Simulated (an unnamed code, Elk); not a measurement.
ZnS: functional and spin–orbit coupling in an all-electron code

```yaml
crystal:
  lattice:
    - [0.00000, 2.70465, 2.70465]
    - [2.70465, 0.00000, 2.70465]
    - [2.70465, 2.70465, 0.00000]
  atoms:
    - { symbol: Zn, position: [0.00000, 0.00000, 0.00000] }
    - { symbol: S, position: [0.75000, 0.75000, 0.75000] }
```

Atom numbers follow the list: Zn1, S2.

The cell is COD entry 9000107, as deposited and not checked against the literature; nothing was relaxed.

These are results of DFT, PBE, all-electron APW+lo, Dirac cores, scalar-relativistic bands in Elk 11.2.3 with local patches, not measurements.

The runs use a Γ-centred 9×9×9 k mesh, Fermi–Dirac smearing of 0.0272 eV, R·Kmax = 8 on the mean sphere radius, lmax = 10, no spin polarisation; local orbitals for empty d or f shells were added to the species files; the unnamed code's LAPW agrees with Elk's plain run of this crystal within 0.15 eV in the gap (where the two part, Elk's levels and gaps are left out).

Sphere radii are held at Zn 2.12, S 1.94 bohr in all runs.

```json
{"run": "base (PBE)", "gap on the k mesh (eV)": "2.09", "sphere charge Zn1 (e)": "28.379", "sphere charge S2 (e)": "13.731"}
{"run": "spin-orbit coupling on", "gap on the k mesh (eV)": "2.07", "sphere charge Zn1 (e)": "28.379", "sphere charge S2 (e)": "13.731"}
{"run": "TB-mBJ exchange potential", "gap on the k mesh (eV)": "?", "sphere charge Zn1 (e)": "28.299", "sphere charge S2 (e)": "?"}
```

Task: Give the missing entry: row "TB-mBJ exchange potential", column "gap on the k mesh (eV)".

Result: 3.74.

Task: Give the missing entry: row "TB-mBJ exchange potential", column "sphere charge S2 (e)".

Result: 13.835.

TB-mBJ is a potential without an energy functional, made for band gaps.

Wall times with 2 atoms in the input: unnamed code, 17 s on one thread (processor not recorded). The unnamed code was a development build.
